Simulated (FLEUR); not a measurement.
# AgBr (Fm-3m) in FLEUR: settings compared

Aim: see how the results for AgBr move with the level of theory and the settings. Levels: LDA exchange alone (X-alpha)+D3+U, LDA+U. Tasks: band structure, equation of state.

Everything below comes from runs of FLEUR MaX-R8.1 (patched build s14). Logs are shortened: lines on timing, memory, paths and dates and some standing lists are left out, and cuts for length are marked.

### 1 The crystal as given

It takes space group Fm-3m (No. 225, cubic). The conventional cell has a = 5.740 Å, b = 5.740 Å, c = 5.740 Å, α = 90.00°, β = 90.00°, γ = 90.00°. Around Ag (site symmetry m-3m) lie 6 Br at 2.87 Å. Br (site symmetry m-3m) is surrounded by 6 Ag at 2.87 Å.

### 2 Band structure, LDA exchange alone (X-alpha)+D3+U, collinear spin, random start (atoms moved at random, drawn with an rms of 0.1 Å)

Contents of inp.xml:

```xml
<?xml version="1.0" encoding="UTF-8" standalone="no"?>
<fleurInput fleurInputVersion="0.39">
   <comment>
      AgBr                                                                                                
   </comment>
   <calculationSetup>
      <cutoffs Kmax="3.8" Gmax="11.8" GmaxXC="11.8" numbands="0"/>
      <scfLoop itmax="100" minDistance="0.0002" maxIterBroyd="50" imix="Anderson" alpha="0.05" precondParam="0.0" spinf="2.0"/>
      <coreElectrons ctail="T" frcor="F" kcrel="0" coretail_lmax="0"/>
      <xcFunctional name="x-a" relativisticCorrections="F"/>
      <magnetism jspins="2"/>
      <soc l_soc="F" theta="0.0" phi="0.0" spav="F"/>
      <expertModes spex="0" secvar="F" vdW="D3"/>
      <geometryOptimization l_f="F" forcealpha="1.0" forcemix="BFGS" epsdisp="0.00001" epsforce="0.00001"/>
      <ldaU l_linMix="F" mixParam="0.05" spinf="1.0"/>
   </calculationSetup>
   <cell>
      <bzIntegration valenceElectrons="36.0" mode="gauss" fermiSmearingEnergy="0.00183747">
         <kPointListSelection listName="default-1"/>
         <!-- k-points included here -->
         <xi:include xmlns:xi="http://www.w3.org/2001/XInclude" href="kpts.xml"> </xi:include>
[... 32 lines left out ...]
            <valenceConfig>(3d3/2) (3d5/2) (4s1/2) (4p1/2) (4p3/2)</valenceConfig>
            <stateOccupation state="(4p1/2)" spinUp="0.833333" spinDown="0.833333"/>
            <stateOccupation state="(4p3/2)" spinUp="1.666667" spinDown="1.666667"/>
         </electronConfig>
         <energyParameters s="4" p="4" d="4" f="4"/>
         <lo type="SCLO" l="2" n="3" eDeriv="0"/>
         <lo type="SCLO" l="2" n="3" eDeriv="1"/>
         <lo type="SCLO" l="0" n="4" eDeriv="2"/>
         <lo type="SCLO" l="1" n="4" eDeriv="2"/>
         <lo type="SCLO" l="3" n="4" eDeriv="2"/>
      </species>
   </atomSpecies>
   <atomGroups>
      <atomGroup species="Silver (Ag.230">
         <relPos label="                   1">.0074770000 .0164150000 -.0362050000</relPos>
         <force calculate="T" relaxXYZ="TTT"/>
      </atomGroup>
      <atomGroup species="Bromine (Br)">
         <relPos label="                   2">-.4911100000 .4930830000 -.4921360000</relPos>
         <force calculate="T" relaxXYZ="TTT"/>
      </atomGroup>
   </atomGroups>
   <output dos="F" band="F" slice="F">
      <checks vchk="F" cdinf="F"/>
      <bandDOS minEnergy="-.5*Htr" maxEnergy="0.5*Htr" sigma="0.015" storeEVData="T"/>
      <vacuumDOS vacdos="F" integ="F" star="F" nstars="0" locx1="0.0" locy1="0.0" locx2="0.0" locy2="0.0" nstm="0" tworkf="0.0"/>
      <unfoldingBand unfoldBand="F" supercellX="1" supercellY="1" supercellZ="1"/>
      <plotting iplot="0" polar="F">
         <plot TwoD="T" vec1="  1.0  0.0  0.0" vec2="  0.0  1.0  0.0" vec3="  0.0  0.0  1.0" zero="  0.0  0.0  0.0" file="plot"/>
      </plotting>
      <chargeDensitySlicing numkpt="0" minEigenval="0.0" maxEigenval="0.0" nnne="0" pallst="F"/>
      <specialOutput eonly="F"/>
      <magneticCircularDichroism mcd="F" energyLo="-10.0" energyUp="0.0"/>
   </output>
  <!-- We include the file relax.xml here to enable relaxations (see documentation) -->
  <xi:include xmlns:xi="http://www.w3.org/2001/XInclude" href="relax.xml"> <xi:fallback/> </xi:include>
</fleurInput>
```

Contents of crystal.txt:

```
AgBr
&input cartesian=F /
0.0000000000  2.8701500000  2.8701500000
2.8701500000  0.0000000000  2.8701500000
2.8701500000  2.8701500000  0.0000000000
1.8897261246
1.0 1.0 1.0

2
47 0.0074770000  0.0164150000  -0.0362050000 : 0.230
35 0.5088900000  0.4930830000  0.5078640000

&kpt div1=5 div2=5 div3=5 gamma=T /
```

Contents of inp.xml (bands):

```
<?xml version="1.0" encoding="UTF-8" standalone="no"?>
<fleurInput fleurInputVersion="0.39">
   <comment>
      AgBr                                                                                                
   </comment>
   <calculationSetup>
      <cutoffs Kmax="3.8" Gmax="11.8" GmaxXC="11.8" numbands="0"/>
      <scfLoop itmax="100" minDistance="0.0002" maxIterBroyd="50" imix="Anderson" alpha="0.05" precondParam="0.0" spinf="2.0"/>
      <coreElectrons ctail="T" frcor="F" kcrel="0" coretail_lmax="0"/>
      <xcFunctional name="x-a" relativisticCorrections="F"/>
      <magnetism jspins="2"/>
      <soc l_soc="F" theta="0.0" phi="0.0" spav="F"/>
      <expertModes spex="0" secvar="F" vdW="D3"/>
      <geometryOptimization l_f="F" forcealpha="1.0" forcemix="BFGS" epsdisp="0.00001" epsforce="0.00001"/>
      <ldaU l_linMix="F" mixParam="0.05" spinf="1.0"/>
   </calculationSetup>
   <cell>
      <bzIntegration valenceElectrons="36.0" mode="gauss" fermiSmearingEnergy="0.00183747">
         <kPointListSelection listName="path-1"/>
         <!-- k-points included here -->
         <xi:include xmlns:xi="http://www.w3.org/2001/XInclude" href="kpts.xml"> </xi:include>
      </bzIntegration>
      <!-- symmetry operations included here -->
[... 31 lines left out ...]
            <stateOccupation state="(4p1/2)" spinUp="0.833333" spinDown="0.833333"/>
            <stateOccupation state="(4p3/2)" spinUp="1.666667" spinDown="1.666667"/>
         </electronConfig>
         <energyParameters s="4" p="4" d="4" f="4"/>
         <lo type="SCLO" l="2" n="3" eDeriv="0"/>
         <lo type="SCLO" l="2" n="3" eDeriv="1"/>
         <lo type="SCLO" l="0" n="4" eDeriv="2"/>
         <lo type="SCLO" l="1" n="4" eDeriv="2"/>
         <lo type="SCLO" l="3" n="4" eDeriv="2"/>
      </species>
   </atomSpecies>
   <atomGroups>
      <atomGroup species="Silver (Ag.230">
         <relPos label="                   1">.0074770000 .0164150000 -.0362050000</relPos>
         <force calculate="T" relaxXYZ="TTT"/>
      </atomGroup>
      <atomGroup species="Bromine (Br)">
         <relPos label="                   2">-.4911100000 .4930830000 -.4921360000</relPos>
         <force calculate="T" relaxXYZ="TTT"/>
      </atomGroup>
   </atomGroups>
   <output dos="F" band="T" slice="F">
      <checks vchk="F" cdinf="F"/>
      <bandDOS minEnergy="-.5*Htr" maxEnergy="0.5*Htr" sigma="0.015" storeEVData="T"/>
      <vacuumDOS vacdos="F" integ="F" star="F" nstars="0" locx1="0.0" locy1="0.0" locx2="0.0" locy2="0.0" nstm="0" tworkf="0.0"/>
      <unfoldingBand unfoldBand="F" supercellX="1" supercellY="1" supercellZ="1"/>
      <plotting iplot="0" polar="F">
         <plot TwoD="T" vec1="  1.0  0.0  0.0" vec2="  0.0  1.0  0.0" vec3="  0.0  0.0  1.0" zero="  0.0  0.0  0.0" file="plot"/>
      </plotting>
      <chargeDensitySlicing numkpt="0" minEigenval="0.0" maxEigenval="0.0" nnne="0" pallst="F"/>
      <specialOutput eonly="F"/>
      <magneticCircularDichroism mcd="F" energyLo="-10.0" energyUp="0.0"/>
   </output>
  <!-- We include the file relax.xml here to enable relaxations (see documentation) -->
  <xi:include xmlns:xi="http://www.w3.org/2001/XInclude" href="relax.xml"> <xi:fallback/> </xi:include>
</fleurInput>
```

Potentials or basis: all-electron, FLAPW.

The run is started by

```console
$ inpgen -f crystal.txt -profile fastHighL
$ # inp.xml edited to the form shown
$ fleur
$ fleur   # second run, on inp.xml (bands)
```

Output:

```text
Welcome to FLEUR        (www.flapw.de)
      MaX-Release 8.1          (www.max-centre.eu)

 ========== k-point set info ==========
 Selected k-point list: default-1
 k-point list type: mesh
 5 x 5 x 5
 Number of k points: 63

 ------------Calculation Setup---------------------------
 Number of OMP-threads    :            1
 Number of basis functions:          377
 Approximate size of matrices (H+S) per k-point:         0.004 GB
 --------------------------------------------------------
 WARNING: X-alpha XC & spin-polarized calculation
 WARNING: X-alpha XC & spin-polarized calculation
 WARNING: X-alpha XC & spin-polarized calculation
 no density matrix found ... skipping LDA+U
 Reset of history
 Iteration:     1   Distance:       3.93895360 me/bohr^3
 WARNING: X-alpha XC & spin-polarized calculation
 WARNING: X-alpha XC & spin-polarized calculation
 WARNING: X-alpha XC & spin-polarized calculation
 Iteration:     2   Distance:       2.79094529 me/bohr^3
 WARNING: X-alpha XC & spin-polarized calculation
 WARNING: X-alpha XC & spin-polarized calculation
 WARNING: X-alpha XC & spin-polarized calculation
 Iteration:     3   Distance:       2.61375032 me/bohr^3
 WARNING: X-alpha XC & spin-polarized calculation
 WARNING: X-alpha XC & spin-polarized calculation
 WARNING: X-alpha XC & spin-polarized calculation
 Iteration:     4   Distance:       1.45231769 me/bohr^3
 WARNING: X-alpha XC & spin-polarized calculation
 WARNING: X-alpha XC & spin-polarized calculation
 WARNING: X-alpha XC & spin-polarized calculation
 Iteration:     5   Distance:       0.50631244 me/bohr^3
 WARNING: X-alpha XC & spin-polarized calculation
 WARNING: X-alpha XC & spin-polarized calculation
 WARNING: X-alpha XC & spin-polarized calculation
 Iteration:     6   Distance:       0.52572149 me/bohr^3
 WARNING: X-alpha XC & spin-polarized calculation
 WARNING: X-alpha XC & spin-polarized calculation
 WARNING: X-alpha XC & spin-polarized calculation
 Iteration:     7   Distance:       0.13211213 me/bohr^3
 WARNING: X-alpha XC & spin-polarized calculation
 WARNING: X-alpha XC & spin-polarized calculation
 WARNING: X-alpha XC & spin-polarized calculation
 Iteration:     8   Distance:       0.04002292 me/bohr^3
 WARNING: X-alpha XC & spin-polarized calculation
 WARNING: X-alpha XC & spin-polarized calculation
 WARNING: X-alpha XC & spin-polarized calculation
 Iteration:     9   Distance:       0.03036569 me/bohr^3
 WARNING: X-alpha XC & spin-polarized calculation
 WARNING: X-alpha XC & spin-polarized calculation
 WARNING: X-alpha XC & spin-polarized calculation
 Iteration:    10   Distance:       0.00358486 me/bohr^3
 WARNING: X-alpha XC & spin-polarized calculation
 WARNING: X-alpha XC & spin-polarized calculation
 WARNING: X-alpha XC & spin-polarized calculation
 Iteration:    11   Distance:       0.00172958 me/bohr^3
 WARNING: X-alpha XC & spin-polarized calculation
 WARNING: X-alpha XC & spin-polarized calculation
 WARNING: X-alpha XC & spin-polarized calculation
 Iteration:    12   Distance:       0.00095547 me/bohr^3
 WARNING: X-alpha XC & spin-polarized calculation
 WARNING: X-alpha XC & spin-polarized calculation
 WARNING: X-alpha XC & spin-polarized calculation
 Iteration:    13   Distance:       0.00007604 me/bohr^3

 ********************************************************************
 Run finished successfully
 Stop message:
   all done
 ********************************************************************
```

Run time: 2 min. Hardware: 1 thread of Intel Xeon 6975P-C (Granite Rapids), shared host; peak memory 0.3 GiB.

The run converged, but runs of this kind are known to go wrong with this program or these potentials, so none of its numbers is taken as a property of the crystal.

Caveat: this program's D3 term has one parameter set for all functionals and differs from the reference program's by some per cent or more; the mesh misses the band edges, which the band path finds closer together.

(Continued in part 2 of 2.)
